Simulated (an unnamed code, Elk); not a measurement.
Fitting the PBEsol energy curve of Sb

```xyz
1
Lattice="0.0000 2.3712 2.3712 2.3712 0.0000 2.3712 2.3712 2.3712 0.0000" Properties=species:S:1:pos:R:3 pbc="T T T"
Sb    0.0000    0.0000    0.0000
```

This isn't the form of Sb at room conditions, which is rhombohedral.

The cell was scaled at fixed shape and fractions and run with the unnamed code, all-electron LAPW, scalar-relativistic; PBEsol, k mesh 10 × 10 × 10 on the cell of 1 atom, fermi-dirac occupations of 0.05 eV, no spin polarisation, no spin-orbit coupling. Energies are those that the program minimises, any entropy of the smearing included. For a metal such a mesh isn't converged to the digits shown.

| V (Å³/atom) | energy over the lowest row (meV/atom) |
| --- | --- |
| 25.0660 | 9.45 |
| 25.5994 | 2.32 |
| 26.1327 | 0.00 |
| 26.6660 | ? |
| 27.1993 | 7.83 |
| 27.7326 | 17.36 |
| 28.2660 | 30.25 |

Q: Fit the third-order Birch-Murnaghan form, give V0, B0 and B′, and predict the energy left open.

A: With y = (V0/V)^(2/3), E = E0 + (9 V0 B0/16) [(y - 1)³ B′ + (y - 1)² (6 - 4y)]. Least squares through the rows shown give V0 = 26.1513 Å³/atom, E0 = -0.03 meV, B0 = 63.43 GPa (1 eV/Å³ = 160.218 GPa) and B′ = 3.27, with a largest miss of 0.03 meV. At V = 26.6660 the form with these constants gives 1.92 meV; the run gave 1.97 meV an atom. Other set-ups at this level, from all their volumes (Å³/atom, GPa): Elk, all-electron APW+lo, large basis: V0 26.153, B0 63.7.

The fit places the minimum close to the lowest computed row and recovers the omitted energy to well within what matters for an equation of state, though this tests interpolation only. The close match in V0 and B0 with the second all-electron code suggests that basis error is small, but says nothing about the error of the functional.

The curve rises faster on compression than on expansion because overlap repulsion and kinetic energy grow quickly as the atoms approach, while cohesion weakens more gradually on stretching. In this fcc cell, each atom's three p electrons are spread over twelve equal neighbours, so the bonding is metallic and delocalised. The rhombohedral form instead concentrates them in three short bonds through a Peierls-like distortion. The fitted constants therefore describe the close-packed metal, not ordinary antimony.

B′ is rather low for a close-packed metal. As the least firmly determined constant, it may reflect Brillouin-zone sampling as much as real stiffening. Uniform scaling also leaves open whether this minimum would survive shear or a symmetry-lowering distortion.

Wall times: PBEsol equation of state in the unnamed code, 22 s on one thread of Arm Neoverse V1. Each time covers all that its run computed. The hosts were shared with other jobs. The unnamed code was a development build.
